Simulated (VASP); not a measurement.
A calculation with VASP 6.6.1 of LaZnSbO (ASE script, structure from a P1 CIF):

Contents of run.py:

```python
from ase.calculators.vasp import Vasp
from ase.dft.bandgap import bandgap
from ase.io import read

atoms = read('LaZnSbO.cif')
calc = Vasp(
    directory='calc',
    xc='pbesol',
    pp='PBE',
    setups={'base': 'minimal', 'La': '_GW', 'Sb': '_d_GW', 'Zn': '_GW', 'O': '_GW'},
    prec='Accurate',
    encut=550,
    ediff=1e-07,
    ismear=0,
    sigma=0.02,
    lreal=False,
    lasph=True,
    nelm=60,
    algo='Normal',
    isif=2,
    lwave=False,
    lcharg=False,
    kpts=[6, 6, 3],
    gamma=True,
    nbands=54,
)
atoms.calc = calc

print('energy (eV):', atoms.get_potential_energy())
print('free energy (eV):', atoms.get_potential_energy(force_consistent=True))
print('forces (eV/A):')
print(atoms.get_forces())
print('stress (eV/A^3, Voigt):', atoms.get_stress())
print('Fermi level (eV):', calc.get_fermi_level())
gap, top, bottom = bandgap(calc)
print('band gap (eV):', gap, 'from (spin, k, band)', top, 'to', bottom)
```

The input LaZnSbO.cif:

```cif
data_LaZnSbO
_cell_length_a 4.24629500
_cell_length_b 4.24629500
_cell_length_c 9.66609500
_cell_angle_alpha 90.00000000
_cell_angle_beta 90.00000000
_cell_angle_gamma 90.00000000
_space_group_name_H-M_alt 'P1'
_space_group_name_Hall 'P 1'
_space_group_IT_number 1
loop_
_space_group_symop_operation_xyz
'x,y,z'
loop_
_atom_site_label
_atom_site_type_symbol
_atom_site_symmetry_multiplicity
_atom_site_Wyckoff_symbol
_atom_site_fract_x
_atom_site_fract_y
_atom_site_fract_z
_atom_site_occupancy
La1 La 1 a 0.5000000000 0.0000000000 0.1193080000 1
La2 La 1 a 0.0000000000 0.5000000000 0.8806920000 1
Sb1 Sb 1 a 0.0000000000 0.5000000000 0.3198500000 1
Sb2 Sb 1 a 0.5000000000 0.0000000000 0.6801500000 1
Zn1 Zn 1 a 0.5000000000 0.5000000000 0.5000000000 1
Zn2 Zn 1 a 0.0000000000 0.0000000000 0.5000000000 1
O1 O 1 a 0.0000000000 0.0000000000 0.0000000000 1
O2 O 1 a 0.5000000000 0.5000000000 0.0000000000 1
```

Potentials or basis: VASP PAW PBE potentials, release 64 (La_GW, Sb_d_GW, Zn_GW, O_GW).

Launch:

```bash
$ python run.py
```

The cell is a database's computed one.

Task: Write the same calculation in another form: native input, structure from a POSCAR.

Result: As run:

INCAR

```
  PREC = Accurate
  ENCUT = 550
  EDIFF = 1E-7
  ISMEAR = 0
  SIGMA = 0.02
  LREAL = F
  LASPH = T
  NELM = 100
  ALGO = Normal
  ISIF = 2
  LWAVE = F
  LCHARG = F
  GGA = PS
```

The input KPOINTS:

```
regular mesh
0
Gamma
  6 6 3
```

File POSCAR:

```
LaZnSbO
1.0
    4.2462950000      0.0000000000      0.0000000000
    0.0000000000      4.2462950000      0.0000000000
    0.0000000000      0.0000000000      9.6660950000
La Sb Zn O
2 2 2 2
Direct
    0.5000000000      0.0000000000      0.1193080000
    0.0000000000      0.5000000000      0.8806920000
    0.0000000000      0.5000000000      0.3198500000
    0.5000000000      0.0000000000      0.6801500000
    0.5000000000      0.5000000000      0.5000000000
    0.0000000000      0.0000000000      0.5000000000
    0.0000000000      0.0000000000      0.0000000000
    0.5000000000      0.5000000000      0.0000000000
```

Potentials or basis: VASP PAW PBE potentials, release 64 (La_GW, Sb_d_GW, Zn_GW, O_GW).

Run with:

```sh
$ cat potpaw_PBE.64/La_GW/POTCAR potpaw_PBE.64/Sb_d_GW/POTCAR potpaw_PBE.64/Zn_GW/POTCAR potpaw_PBE.64/O_GW/POTCAR > POTCAR
$ mpirun -np 1 vasp_std > vasp.out
```

Both were run:

|  | ASE script, structure from a P1 CIF | native input, structure from a POSCAR |
| --- | --- | --- |
| Pressure | -3.8 GPa | -3.8 GPa |
| Largest force | 0.235 eV/Å | 0.235 eV/Å |
| Band gap on the k mesh | none (metal or under the smearing width) | none (metal or under the smearing width) |

Keys that steer only the numerical path or the files written may differ.

Caveat: the PAW data sets were made with another functional, which shifts forces and pressure a little.

Two timed runs behind this (PBEsol single point; inputs of 8 atoms) took 12 min of wall time each, on one MPI rank of Intel Xeon Platinum 8375C (Ice Lake). The hosts were shared with other jobs, which can slow a run.
